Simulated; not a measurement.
Computed properties of BaLiF3 (Pm-3m)

All numbers come from a plane-wave code. No magnetic order and no zero-point or thermal motion.

Structure: BaLiF3 (Pm-3m) from a database of computed structures, at its r2SCAN minimum. Space group Pm-3m (No. 221), cubic; a = 3.981 Å in the conventional setting, 12.62 Å³ an atom. Around Ba lie 12 F at 2.82 Å; around Li lie 6 F at 1.99 Å; around F lie 2 Li at 1.99 Å and 4 Ba at 2.82 Å.

```
CELL_PARAMETERS angstrom
3.98108 0.00000 0.00000
0.00000 3.98108 0.00000
0.00000 0.00000 3.98108
ATOMIC_POSITIONS crystal
Ba 0.00000 0.00000 0.00000
Li 0.50000 0.50000 0.50000
F 0.00000 0.50000 0.50000
F 0.50000 0.50000 0.00000
F 0.50000 0.00000 0.50000
```

Relaxed lattice by functional, symmetry kept:
```json
{"functional": "PBE", "k mesh": "6×6×6", "a (Å)": "4.035", "volume (Å³/atom)": "13.14"}
{"functional": "r2SCAN", "k mesh": "6×6×6", "a (Å)": "3.981", "volume (Å³/atom)": "12.62"}
{"functional": "PBEsol", "k mesh": "6×6×6", "a (Å)": "3.958", "volume (Å³/atom)": "12.40"}
{"functional": "LDA", "k mesh": "6×6×6", "a (Å)": "3.888", "volume (Å³/atom)": "11.75"}
```

Band edges at fixed r2SCAN geometry:

| level | k mesh | gap (eV) | kind | edges | least direct gap (eV) |
| --- | --- | --- | --- | --- | --- |
| LDA | 6×6×6 | 6.58 | direct | Γ | 6.58 |
| PBE | 6×6×6 | 6.74 | direct | Γ | 6.74 |
| PBE+SOC | 6×6×6 | 6.69 | direct | Γ | 6.69 |
| r2SCAN | 6×6×6 | 7.40 | direct | Γ | 7.40 |
| r2SCANh | 4×4×4 | 8.42 | direct | Γ | 8.42 |
| HSE06 | 4×4×4 | 8.75 | direct | Γ | 8.75 |
| DDH-PBE0 | 4×4×4 | 11.00 | direct | Γ | 11.00 |
| PBE0 | 4×4×4 | 9.52 | direct | Γ | 9.52 |

PBE: smearing of 0.02 eV; the others have fixed occupations.
Wave cutoffs: 420 eV, 500 eV (r2SCAN, r2SCANh).

HSE06 gives a direct gap of 8.75 eV at Γ. Spin-orbit coupling changes the PBE gap by -0.05 eV, to 6.69 eV; at Γ the threefold valence level splits into a fourfold and a twofold level 0.14 eV apart, the fourfold one on top.

r2SCAN covers 33 % of the step from PBE to HSE06. Spin-orbit coupling moves the least or the direct gap by up to 0.05 eV, so it can be left out where a tenth of an eV counts. Among these functionals the gap stays direct.

Only the levels marked +SOC include spin-orbit coupling.

The meshes of the hybrids are coarse, so their gaps aren't converged to the digits shown.

Run times: 13 timed runs behind this (inputs of 5 atoms) needed 1.2 to 52 s of wall time each (median 6.7 s), on 2 threads of AMD EPYC 7R13 (Zen 3), plus one NVIDIA H100 GPU for 5 of the runs. Among them: LDA single point, 1.2 s on 2 threads; r2SCAN single point, 2.2 s on 2 threads; PBE relaxation, 3.6 s on 2 threads; LDA relaxation, 5.8 s on 2 threads; r2SCANh single point, 36 s on one NVIDIA H100 GPU, with 2 threads; PBE0 single point, 52 s on one NVIDIA H100 GPU, with 2 threads. Each time covers all that its run computed. The hosts were shared, so the times are rough. The program was a development build.
